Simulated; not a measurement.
## Zr₃O (P6_322), generalised stacking fault

Method: DFT PBEsol, scalar-relativistic, plane waves, PAW. Cutoff 420 eV, Γ-centred 8×8×4 k-points, Gaussian smearing of 0.15 eV. No spin polarisation. Energies are free energies at this smearing, counted from the undisturbed cell; pressure is positive in compression.

Reference structure (relaxed at this level; it needn't be the usual structure):

```xyz
16
Lattice="-2.7917 -4.8354 0.0000 2.7917 -4.8354 0.0000 0.0000 0.0000 10.3119" Properties=species:S:1:pos:R:3 pbc="T T T"
Zr   -0.8967   -4.8354    4.5114
Zr   -0.8967   -4.8354    9.6674
Zr   -1.8442   -3.1943    1.9335
Zr   -1.8442   -3.1943    7.0894
Zr    1.8442   -3.1943    4.5114
Zr    1.8442   -3.1943    9.6674
Zr    0.8967   -4.8354    1.9335
Zr    0.8967   -4.8354    7.0894
Zr   -0.9475   -1.6411    4.5114
Zr   -0.9475   -1.6411    9.6674
Zr    0.9475   -1.6411    1.9335
Zr    0.9475   -1.6411    7.0894
O     0.0000   -6.4471    0.6445
O     0.0000   -6.4471    5.8004
O     0.0000   -3.2236    3.2225
O     0.0000   -3.2236    8.3784
```

The cut lies on the cell's a–b face, a (0 0 1) plane (indices in the standard cell, whose axes needn't be the Cartesian ones shown) of area 27.00 Å², between layers 1.29 Å apart. Vector c is tilted by f times 1·a + 0·b (length 5.583 Å) with the atoms' Cartesian places fixed: one unrelaxed fault a cell. The cell is metallic on the mesh throughout.

| f | γ (mJ/m²) |
| --- | --- |
| 0.0000 | 0 |
| 0.2000 | 4188 |
| 0.4000 | 7233 |
| 0.6000 | 1901 |

Question: Predict the shear traction, the slope of γ along the slip (GPa) at each point.

Answer:
| f | shear traction, the slope of γ along the slip (GPa) |
| --- | --- |
| 0.0000 | 0.0 |
| 0.2000 | 85.5 |
| 0.4000 | -78.9 |
| 0.6000 | -6.4 |

Cost: 4 runs of about 18 core-minutes in all, on Intel Xeon Platinum 8259CL (Skylake/Cascade Lake) (shared hosts).